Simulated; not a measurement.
The system is SiO2 (Cristobalite).

```
CELL_PARAMETERS angstrom
4.98200 0.00000 0.00000
0.00000 4.98200 0.00000
0.00000 0.00000 6.96300
ATOMIC_POSITIONS crystal
Si 0.79897 0.20103 0.75000
Si 0.70103 0.70103 0.50000
Si 0.20103 0.79897 0.25000
Si 0.29897 0.29897 0.00000
O 0.10347 0.23989 0.82187
O 0.26011 0.60347 0.07187
O 0.89653 0.76011 0.32187
O 0.73989 0.39653 0.57187
O 0.60347 0.26011 0.92813
O 0.76011 0.89653 0.67813
O 0.39653 0.73989 0.42813
O 0.23989 0.10347 0.17813
```

```yaml
Program: an electronic-structure code
Task: relaxation of cell and atoms
Functional: r2SCAN
Dispersion: rVV10
Potentials_or_basis: built-in PAW
Cutoff: "500 eV (not typed: the program's choice for these potentials)"
k_mesh: 6 × 6 × 4
Occupations: fermi-dirac, width 0.05 eV
Spin: no spin polarisation
```

At the start: volume 14.40 Å³/atom.

Problem. Where does the relaxation end?

Solution. It ends after 7 steps and the volume is 13.46 Å³/atom (-6.5 %); space group P4_12_12 (No. 92, to 0.05 Å).

Step by step:
```tsv
step	energy change (eV)	largest force (eV/Å)	volume (Å³)
1	0.0000	0.1979	172.82
2	-0.0079	0.1563	172.78
3	-0.0263	0.1311	170.86
4	-0.0548	0.0151	163.79
5	-0.0571	0.0273	161.81
6	-0.0573	0.0006	161.54
7	-0.0522	0.0009	161.54
```

Final structure:
```cif
data_structure
_symmetry_space_group_name_H-M 'P 1'
_symmetry_Int_Tables_number 1
_cell_length_a 4.8952
_cell_length_b 4.8952
_cell_length_c 6.7414
_cell_angle_alpha 90.000
_cell_angle_beta 90.000
_cell_angle_gamma 90.000
_cell_volume 161.54
loop_
_atom_site_label
_atom_site_type_symbol
_atom_site_fract_x
_atom_site_fract_y
_atom_site_fract_z
_atom_site_occupancy
Si1 Si 0.81206 0.18794 0.75000 1
Si2 Si 0.68794 0.68794 0.50000 1
Si3 Si 0.18794 0.81206 0.25000 1
Si4 Si 0.31206 0.31206 0.00000 1
O1 O 0.12796 0.23413 0.80940 1
O2 O 0.26587 0.62796 0.05940 1
O3 O 0.87204 0.76587 0.30940 1
O4 O 0.73413 0.37204 0.55940 1
O5 O 0.62796 0.26587 0.94060 1
O6 O 0.76587 0.87204 0.69060 1
O7 O 0.37204 0.73413 0.44060 1
O8 O 0.23413 0.12796 0.19060 1
```

Caveat: the plane-wave basis is chosen anew once the cell has moved, so the energies of steps on either side of that aren't comparable; the PAW data sets come from PBE, with cores solved anew for the run's functional, which leaves a small shift of forces and pressure.

The run behind this (12 atoms in its input) took 96 s of wall time on 4 threads of Arm Neoverse V2, with a peak memory of 1 GiB. Command: `dft run input.yaml --threads 4 --pin off --max-ram 11264MiB --backend cpu --events-out ev --progress --plain --runs-dir out`. The host was shared, and the program was a development build.
